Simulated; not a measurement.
**Al3Cu: what symmetry allows forces and stress to be**

```
Al Cu
1.0
     3.58993    0.00000    0.00000
     0.00000    3.94310    0.00000
     0.00000    0.00000    3.94310
Al Cu
3 1
Direct
  0.00000 0.50000 0.50000
  0.55406 0.00000 0.50000
  0.44594 0.50000 0.00000
  0.00000 0.00000 0.00000
```

These are results of an electronic-structure code, DFT PBE, scalar-relativistic, plane waves, PAW, not measurements.

Plane waves to 420 eV, a k mesh through Γ of 10×10×10 on the computed 4-atom cell and Gaussian smearing (0.10 eV); no spin polarisation.

This distorted cell has space group P-4m2, with 8 operations.

Without a calculation: in which directions can each atom feel a force?

A force must be left unchanged by every operation that keeps its atom in place, so it lies in the space that those operations leave fixed. Atoms that the group maps onto each other feel forces of one size.
```
atom site symmetry operations at the site equivalent to atom allowed force (Cartesian)
 Al1           -4m2                       8                   1                       none
 Al2           2mm.                       4                   2   along (1.00, 0.00, 0.00)
 Al3           2mm.                       4                   2   along (1.00, 0.00, 0.00)
 Cu4           -4m2                       8                   4                       none
```

That leaves 1 independent force component of 12. A relaxation in this cell that keeps the symmetry moves the atoms in these directions alone.

And the stress tensor?

It must be invariant under the point group, which leaves 2 independent components: yz, xz, xy vanish; yy = zz.

Do the computed values obey this?

Yes. Forces (eV/Å):
```
Al1  0.000  0.000  0.000
Al2 -1.331  0.000  0.000
Al3  1.331  0.000  0.000
Cu4  0.000  0.000  0.000
```

Stress (GPa, compression positive, xx yy zz yz xz xy): 16.84 9.09 9.09 0.00 0.00 0.00. The program imposes the same operations on density, forces and stress, so this confirms the analysis and is no independent test of the calculation.

Run time: the PBE single point behind this (4 atoms in its input) took 34 s of wall time on one thread (processor not recorded). Launch command: `dft run input.yaml --threads 1 --pin off --max-ram 1331MiB --backend cpu --events-out ev --progress --plain --runs-dir out`. The program was a development build.
